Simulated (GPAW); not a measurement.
# Sn (Fd-3m) in GPAW: further runs

The runs below take Sn through equation of state, band structure, with r2SCAN+D4, RPBE+D3(BJ), revPBE.

All numbers are computed with GPAW 26.7.0; they aren't measurements. Logs are shortened: lines on timing, memory, paths and dates and some standing lists are left out, and cuts for length are marked. The log counts tension as positive stress, the text compression.

**1. The crystal as given**

Symmetry: Fd-3m, No. 227, cubic system. The conventional cell has a = 6.467 Å, b = 6.467 Å, c = 6.467 Å, α = 90.00°, β = 90.00°, γ = 90.00°. Around Sn (site symmetry -43m) lie 4 Sn at 2.80 Å.

This isn't the form of Sn at room conditions, which is tetragonal (white tin).

**2. Equation of state, r2SCAN+D4**

Contents of run.py:

```python
from ase.calculators.mixing import SumCalculator
from ase.eos import EquationOfState
from ase.io import Trajectory, read
from ase.units import GPa
from dftd4.ase import DFTD4
from gpaw import GPAW, PW

atoms = read('POSCAR')

traj = Trajectory('eos.traj', 'w')
volumes, energies = [], []
for x in [0.94, 0.96, 0.98, 1.0, 1.02, 1.04, 1.06]:
    a = atoms.copy()
    a.set_cell(atoms.cell * x**(1 / 3), scale_atoms=True)
    calc = GPAW(mode=PW(600),
                xc='MGGA_X_R2SCAN+MGGA_C_R2SCAN',
                kpts={'size': (6, 6, 6), 'gamma': True},
                occupations={'name': 'fermi-dirac', 'width': 0.05},
                nbands=24,
                convergence={'density': 1e-05, 'energy': 1e-05},
                maxiter=150,
                txt=f'eos-{x:.2f}.txt')
    a.calc = SumCalculator([calc, DFTD4(method='r2scan')])
    energies.append(a.get_potential_energy())
    volumes.append(a.get_volume())
    p = -a.get_stress()[:3].mean() / GPa
    calc.write(f'eos-{x:.2f}.gpw')
    traj.write(a)
    print(f'{x:.2f} {volumes[-1]:10.4f} A^3 {energies[-1]:14.6f} eV {p:9.3f} GPa', flush=True)

v0, e0, B = EquationOfState(volumes, energies, eos='birchmurnaghan').fit()
print(f'V0 = {v0:.4f} A^3, E0 = {e0:.6f} eV, B0 = {B / GPa:.2f} GPa')
```

Contents of POSCAR:

```
Sn
1.0
    0.0000000000      3.2333428000      3.2333428000
    3.2333428000      0.0000000000      3.2333428000
    3.2333428000      3.2333428000      0.0000000000
Sn
2
Direct
    0.7500000000      0.7500000000      0.7500000000
    0.5000000000      0.5000000000      0.5000000000
```

Potentials or basis: GPAW PAW data sets (gpaw-data 1.2.1), pw.

Started as:

```bash
OMP_NUM_THREADS=1 python run.py
```

The log of the run:

```text
__  _  _
 | _ |_)|_||  |
 |__||  | ||/\| - 26.7.0

Input parameters:
  mode=PW(ecut=600.0),
  convergence={'density': 1e-05, 'energy': 1e-05},
  kpts=MonkhorstPack(size=(6, 6, 6), gamma=True),
  maxiter=150,
  nbands=24,
  occupations=Occupations(name='fermi-dirac', width=0.05),
  xc=XC(name='MGGA_X_R2SCAN+MGGA_C_R2SCAN')

Diagonalizing LCAO Hamiltonian
Converting LCAO to pw mode

            Sn

       Sn

Atoms  # Å, Bohr magnetons
|   | symbol |        x |        y |        z |    initial magnetic moments |
|---|--------|----------|----------|----------|-----------------------------|
| 0 |     Sn | 4.784465 | 4.784465 | 4.784465 | ( 0.0000,  0.0000,  0.0000) |
| 1 |     Sn | 3.189644 | 3.189644 | 3.189644 | ( 0.0000,  0.0000,  0.0000) |

Unit cell  # Å
| periodic |        x |        y |        z |  lengths |    angles |
|----------|----------|----------|----------|----------|-----------|
|      yes | 0.000000 | 3.189644 | 3.189644 | 4.510837 | 60.000000 |
|      yes | 3.189644 | 0.000000 | 3.189644 | 4.510837 | 60.000000 |
|      yes | 3.189644 | 3.189644 | 0.000000 | 4.510837 | 60.000000 |

Number of symmetries: 24
Symmetry operations  # r_c * U_cc + t_c -> r_c
|    | kind |            matrix            |
|----|------|------------------------------|
|  0 |  E   |  1, 0, 0,  0, 1, 0,  0, 0, 1 |
|  1 |  σ   |  1, 0, 0,  0, 0, 1,  0, 1, 0 |
|  2 |  σ   |  1, 0,-1,  0, 1,-1,  0, 0,-1 |
|  3 |  C3  |  1, 0,-1,  0, 0,-1,  0, 1,-1 |
|  4 |  C3  |  1,-1, 0,  0,-1, 1,  0,-1, 0 |
|  5 |  σ   |  1,-1, 0,  0,-1, 0,  0,-1, 1 |
|  6 |  σ   |  0, 1, 0,  1, 0, 0,  0, 0, 1 |
|  7 |  C3  |  0, 1, 0,  0, 0, 1,  1, 0, 0 |
|  8 |  C2  |  0, 1,-1,  1, 0,-1,  0, 0,-1 |
|  9 |  S4  |  0, 1,-1,  0, 0,-1,  1, 0,-1 |
| 10 |  C3  |  0, 0, 1,  1, 0, 0,  0, 1, 0 |
| 11 |  σ   |  0, 0, 1,  0, 1, 0,  1, 0, 0 |
| 12 |  S4  |  0, 0,-1,  1, 0,-1,  0, 1,-1 |
| 13 |  C3  |  0, 0,-1,  0, 1,-1,  1, 0,-1 |
| 14 |  S4  |  0,-1, 1,  1,-1, 0,  0,-1, 0 |
| 15 |  C2  |  0,-1, 1,  0,-1, 0,  1,-1, 0 |
| 16 |  C3  |  0,-1, 0,  1,-1, 0,  0,-1, 1 |
| 17 |  S4  |  0,-1, 0,  0,-1, 1,  1,-1, 0 |
| 18 |  S4  | -1, 1, 0, -1, 0, 1, -1, 0, 0 |
| 19 |  C3  | -1, 1, 0, -1, 0, 0, -1, 0, 1 |
| 20 |  C3  | -1, 0, 1, -1, 1, 0, -1, 0, 0 |
| 21 |  S4  | -1, 0, 1, -1, 0, 0, -1, 1, 0 |
| 22 |  σ   | -1, 0, 0, -1, 1, 0, -1, 0, 1 |
| 23 |  C2  | -1, 0, 0, -1, 0, 1, -1, 1, 0 |

BZ-sampling:
  Number of BZ points: 216
  Number of IBZ points: 16

  Monkhorst-Pack size: [6, 6, 6]
  Monkhorst-Pack shift: [0.08333333333333333, 0.08333333333333333, 0.08333333333333333]

K-points  # in reciprocal-cell coordinates
|     |                                coordinates |     weight |
|-----|--------------------------------------------|------------|
|   0 | (  0.00000000,   0.00000000,   0.00000000) | 0.00462963 |
|   1 | (  0.16666667,   0.16666667,   0.00000000) | 0.02777778 |
|   2 | (  0.16666667,   0.16666667,   0.16666667) | 0.03703704 |
|   3 | (  0.33333333,   0.16666667,   0.16666667) | 0.05555556 |
|   4 | (  0.33333333,   0.33333333,  -0.33333333) | 0.05555556 |
|   5 | (  0.33333333,   0.33333333,   0.00000000) | 0.02777778 |
|   6 | (  0.33333333,   0.33333333,   0.16666667) | 0.11111111 |
|   7 | (  0.33333333,   0.33333333,   0.33333333) | 0.03703704 |
|   8 | (  0.50000000,   0.33333333,  -0.33333333) | 0.11111111 |
|   9 | (  0.50000000,   0.33333333,  -0.16666667) | 0.05555556 |
| ... |                                            |            |
|  15 | (  0.50000000,   0.50000000,   0.50000000) | 0.01851852 |

Plane wave coefficients: 2200
Cutoff: 600.0 eV

Spin-components: 1 (collinear spins)
Bands:           24
Projectors:      12
Spin-degeneracy: 2
Datatype:        complex128

Parallelization:
  kpt:    1
  domain: 1
  band:   1

Density:
  Valence electrons: 28.0
  Components: 1
  Grid points: [27 27 27]
  Charge: 0.0  # |e|

Potential:
  Grid points: [27 27 27]

species:
  Sn:
    name:    Tin
    Z:       50.0
    valence: 14
    core:    36
    charge:  0.0  # [|e|]
    compensation charges:
      type: gauss
      rc: 0.38  # [Å]
      lmax: 2
    cutoffs:
      filter: 2.23  # [Å]
      core: 2.35  # [Å]
    projectors
    | kind |    occ | energy [eV] | rcut [Å] |
    |------|--------|-------------|----------|
    |   5s |  2.000 |     -10.538 |    1.201 |
    |   5p |  2.000 |      -3.696 |    1.270 |
    |   4d | 10.000 |     -25.845 |    1.185 |
    |    s |        |      16.674 |    1.201 |
    |    p |        |      23.515 |    1.270 |
    |    d |        |       1.367 |    1.185 |

    Using partial waves for Sn as LCAO basis

Reference energy: -336021.386614  # eV

eigensolver:
  PPCG
  Converge bands: occupied
  niter=2

density mixing:
  MSR1-Mixer
  Pratt-step length: 0.05
  Maximum mixing coefficient: 0.75
  Old densities: 10
  SVD Regularization: 0.005
  Good broyden scale: 1.0
  Trust region scale: 1.0
  Backstep threshold: 4.0
  History deletion threshold: 6.0
  Fourier metric: weight=20.0, sigma=0.015

occupation numbers:
  Fermi-Dirac:
    width: 0.0500  # eV

poisson solver:
  ecut: 4800.0  # eV

xc functional:
  name: MGGA_X_R2SCAN+MGGA_C_R2SCAN with 2 nearest neighbor stencil

convergence criteria:
- Maximum integral of absolute [dens]ity change: 1e-05 electrons / valence electron
- Maximum [total energy] change in last 3 cyles: 1e-05 eV / valence electron
- Maximum integral of absolute [eigenst]ate change: 4e-08 eV^2 / valence electron
maximum number of iterations: 150

SCF iterations
|iter     | |      energy | eigst |  dens |
|---------|-|-------------|-------|-------|
|iter:   1| |  -39.966160 | +0.06 |       |
|iter:   2| |  -37.337175 | -1.09 | -1.45 |
|iter:   3| |  -37.414632 | -1.76 | -1.45 |
|iter:   4| |  -37.388995 | -2.88 | -1.85 |
|iter:   5| |  -37.410987 | -3.09 | -1.86 |
|iter:   6| |  -37.410679 | -3.95 | -2.29 |
|iter:   7| |  -37.410805 | -4.95 | -3.07 |
|iter:   8| |  -37.410809c| -6.40 | -3.89 |
|iter:   9| |  -37.410809c| -7.63c| -4.58 |
|iter:  10| |  -37.410809c| -8.09c| -5.61c|

Converged in 10 steps
Energy contributions relative to reference atoms: (reference = -336021.386614)

Energy contributions:
  Kinetic:          22.487869
  Coulomb:         -19.917828
  Zero:             -0.150632
  External:          0.000000
  Xc:              -39.829625
  Entropy:          -0.001184
  Spinorbit:         0.000000
  ----------------------------
  Free energy:     -37.411401
  Extrapolated:    -37.410809

dipole moment: (4.564879, 4.564879, 4.564879)  # |e|*Ang

Fermi level: 5.498
Eigenvalues  # (at kpt = [0.000, 0.000, 0.000])
| band index |      eig [eV] | occ [0-2] |
|------------|---------------|-----------|
|          0 |       -17.102 |     2.000 |
|        ... |               |           |
|          7 |       -16.656 |     2.000 |
|          8 |       -16.629 |     2.000 |
|          9 |       -16.629 |     2.000 |
|         10 |        -6.059 |     2.000 |
|         11 |         5.430 |     1.592 |
|         12 |         5.430 |     1.592 |
[... 9 lines left out ...]
|         22 |        14.287 |     0.000 |
|         23 |        14.287 |     0.000 |

No gap
No difference between direct/indirect transitions

Stress tensor  # eV/Ang^3
|         x |         y |         z |
|-----------|-----------|-----------|
| -0.027445 |  0.000000 | -0.000000 |
|  0.000000 | -0.027445 |  0.000000 |
| -0.000000 |  0.000000 | -0.027445 |

# Writing to eos-0.96.gpw (mode='')
```

stdout:

```text
0.94    63.5496 A^3     -37.609592 eV     5.171 GPa
0.96    64.9018 A^3     -37.647578 eV     3.863 GPa
0.98    66.2539 A^3     -37.675371 eV     2.693 GPa
1.00    67.6060 A^3     -37.693578 eV     1.601 GPa
1.02    68.9581 A^3     -37.702997 eV     0.619 GPa
1.04    70.3102 A^3     -37.704505 eV    -0.256 GPa
1.06    71.6624 A^3     -37.699072 eV    -1.035 GPa
V0 = 69.9211 A^3, E0 = -37.704906 eV, B0 = 45.19 GPa
```

Wall time 5.6 min (1 thread of Intel Xeon Platinum 8488C (Sapphire Rapids), shared host); peak memory 0.87 GiB.

What came out:

```yaml
Equilibrium_volume: "34.97 Å³/atom (rough: see the caveat)"
Bulk_modulus: 45 GPa (rough)
```

Energy against volume, from the lowest point:
| volume (Å³/atom) | energy (meV/atom) |
| --- | --- |
| 31.775 | 47.73 |
| 32.451 | 28.62 |
| 33.127 | 14.72 |
| 33.803 | 5.59 |
| 34.479 | 0.82 |
| 35.155 | 0.00 |
| 35.831 | 2.66 |

Caveat: the PAW data sets were made with another functional, which shifts forces and pressure a little.

**3. Equation of state, RPBE+D3(BJ)**

Edit run.py of step 2 so:

```diff
@@ -4,6 +4,6 @@
 from ase.units import GPa
-from dftd4.ase import DFTD4
+from dftd3.ase import DFTD3
 from gpaw import GPAW, PW
 
-atoms = read('POSCAR')
+atoms = read('Sn.xyz')
 
@@ -15,3 +15,3 @@
     calc = GPAW(mode=PW(600),
-                xc='MGGA_X_R2SCAN+MGGA_C_R2SCAN',
+                xc='RPBE',
                 kpts={'size': (6, 6, 6), 'gamma': True},
@@ -22,3 +22,3 @@
                 txt=f'eos-{x:.2f}.txt')
-    a.calc = SumCalculator([calc, DFTD4(method='r2scan')])
+    a.calc = SumCalculator([calc, DFTD3(method='rpbe', damping='d3bj')])
     energies.append(a.get_potential_energy())
```

Contents of Sn.xyz:

```xyz
2
Lattice="0.0000000000 3.2333428000 3.2333428000 3.2333428000 0.0000000000 3.2333428000 3.2333428000 3.2333428000 0.0000000000" Properties=species:S:1:pos:R:3 pbc="T T T"
Sn     4.8500142000      4.8500142000      4.8500142000
Sn     3.2333428000      3.2333428000      3.2333428000
```

Potentials or basis: the program's PAW data sets (release 1.2.1) made for this functional, pw.

Started as:

```bash
OMP_NUM_THREADS=1 python run.py
```

It took 2 min on 1 thread of Intel Xeon Platinum 8488C (Sapphire Rapids), shared host; peak memory 0.31 GiB.

Results (log left out):

```yaml
Equilibrium_volume: "31.65 Å³/atom (rough: see the caveat)"
Bulk_modulus: 56 GPa (rough)
```

Energy against volume, from the lowest point:
```
volume (Å³/atom)  energy (meV/atom)
          31.775               0.00
          32.451               3.27
          33.127              10.81
          33.803              22.08
          34.479              36.61
          35.155              54.01
          35.831              73.84
```

Caveat: the minimum lies near or beyond the end of the volumes run.

**4. Band structure, revPBE, spin-orbit coupling, no magnetisation**

Contents of run.py:

```python
import numpy as np
from ase.dft.bandgap import bandgap
from ase.io import read, write
from ase.units import GPa
from gpaw import GPAW, PW
from gpaw.spinorbit import soc_eigenstates

atoms = read('POSCAR')

calc = GPAW(mode=PW(600),
            xc='revPBE',
            kpts={'size': (6, 6, 6), 'gamma': True},
            occupations={'name': 'fermi-dirac', 'width': 0.05},
            nbands=24,
            convergence={'density': 1e-05, 'energy': 1e-05},
            maxiter=150,
            txt='gpaw.txt')
atoms.calc = calc
energy = atoms.get_potential_energy()
forces = atoms.get_forces()
stress = atoms.get_stress()
calc.write('gs.gpw')
write('result.traj', atoms)
print(f'Energy: {energy:.6f} eV')
print('Forces (eV/A):')
print(forces.round(4))
print('Stress (GPa):', (stress / GPa).round(3))
print('Fermi level:', round(calc.get_fermi_level(), 4), 'eV')
print(f'Gap: {bandgap(calc)[0]:.4f} eV, direct: {bandgap(calc, direct=True)[0]:.4f} eV')

path = atoms.cell.bandpath('GXWKGLUWLK,UX', npoints=100, eps=1e-4)
bs_calc = calc.fixed_density(kpts=path, symmetry='off', nbands=38,
                             convergence={'bands': 'CBM+6.0', 'eigenstates': 1e-6}, txt='bands.txt')
bs = bs_calc.band_structure()
bs.write('bs.json')
print(f'Gap on the path: {bandgap(bs_calc)[0]:.4f} eV')

soc = soc_eigenstates(bs_calc, theta=90, phi=45)
np.savetxt('soc_bands.dat', soc.eigenvalues(), fmt='%.4f')
mesh = soc_eigenstates('gs.gpw', theta=90, phi=45)
np.savetxt('soc_mesh.dat', mesh.eigenvalues(), fmt='%.4f')
print('Fermi level with spin-orbit coupling:', round(mesh.fermi_level, 4), 'eV')
```

POSCAR is that of step 2.

Started as:

```bash
OMP_NUM_THREADS=1 python run.py
```

Run time: 95 s. Hardware: 1 thread of Intel Xeon Platinum 8488C (Sapphire Rapids), shared host; peak memory 0.4 GiB.

The run converged. Its results:

```yaml
Free_energy: -7.4394 eV
Pressure: 4.6 GPa
Band_gap_along_the_path: none (metal or under the smearing width)
```

Levels at the corners of the path, in eV from the Fermi level:
```
point  band 26  band 27  band 28  band 29  band 30  band 31
    Γ    -0.44     0.29     0.29     0.29     0.29     1.78
    X    -2.54    -2.54    -2.54     0.85     0.85     0.85
    W    -3.21    -3.01    -3.01     3.26     3.26     3.61
    K    -3.45    -2.17    -2.17     1.12     1.12     3.38
    Γ    -0.44     0.29     0.29     0.29     0.29     1.78
    L    -1.42    -0.95    -0.95     0.04     0.04     3.10
    U    -3.45    -2.17    -2.17     1.12     1.12     3.38
    W    -3.21    -3.01    -3.01     3.26     3.26     3.61
    L    -1.42    -0.95    -0.95     0.04     0.04     3.10
    K    -3.45    -2.17    -2.17     1.12     1.12     3.38
    U    -3.45    -2.17    -2.17     1.12     1.12     3.38
    X    -2.54    -2.54    -2.54     0.85     0.85     0.85
```

Caveat: spin-orbit coupling was added after a scalar SCF, so levels and gaps hold it while energy, forces, pressure and moments don't; this program's spin-orbit splittings come out too wide for heavy elements.
